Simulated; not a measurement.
The system is VO2.

```
V O
1.0
     6.01500   -1.84650    0.00000
     6.01500    1.84650    0.00000
    -1.78036    0.00000    6.16820
V O
4 8
Direct
  0.09800 0.09800 0.70000
  0.90200 0.90200 0.30000
  0.19500 0.19500 0.27500
  0.80500 0.80500 0.72500
  0.26200 0.26200 0.62700
  0.73800 0.73800 0.37300
  0.06600 0.06600 0.40500
  0.93400 0.93400 0.59500
  0.13700 0.13700 0.00900
  0.86300 0.86300 0.99100
  0.35800 0.35800 0.27100
  0.64200 0.64200 0.72900
```

Base run:

| Quantity | Value |
| --- | --- |
| Program | unnamed code |
| Functional | PBE |
| Potentials or basis | built-in PAW |
| Cutoff | 420 eV (not typed: the program's choice for these potentials) |
| k mesh | 8 × 8 × 5 |
| Occupations | gaussian, width 0.015 eV |
| Spin | collinear spin, ferromagnetic start |
| Starting moments | [2.0, 2.0, 2.0, 2.0, 0.0, 0.0, 0.0, 0.0, 0.0, 0.0, 0.0, 0.0] μB |

Its results: band gap on the k mesh none (metal or under the smearing width); pressure 4.0 GPa; net moment 4.00 μB per cell; site moments V +0.92, +0.62; O -0.02, -0.06, -0.07, -0.04 μB; largest force 3.096 eV/Å.

The run is repeated on the same cell with these changes: functional from PBE to revPBE; occupations from gaussian, width 0.015 eV to fermi-dirac, width 0.05 eV. What comes out?

Band gap on the k mesh none (metal or under the smearing width); pressure 7.5 GPa; net moment 4.00 μB per cell; site moments V +0.93, +0.62; O -0.03, -0.07, -0.08, -0.05 μB; largest force 3.186 eV/Å.

Caveats: semilocal functionals often make such compounds metallic where correlation or magnetic order opens a gap, which also shifts bond lengths; forces of over 1 eV/Å show positions far from the minimum, so gaps and moduli don't describe the material at rest; the PAW data sets come from PBE, with cores solved anew for the run's functional, which leaves a small shift of forces and pressure (some runs).

Wall times with 12 atoms in the input: PBE single point, 1.8 min; revPBE band structure, 2.5 min. They ran on 4 threads of Intel Xeon at 2.5 GHz (Skylake/Cascade Lake). Launch command: `dft run input.yaml --threads 4 --pin off --max-ram 11264MiB --backend cpu --events-out ev --progress --plain --runs-dir out`. The times give a sense of scale, and aren't a controlled comparison. The hosts were shared, and the program was a development build.
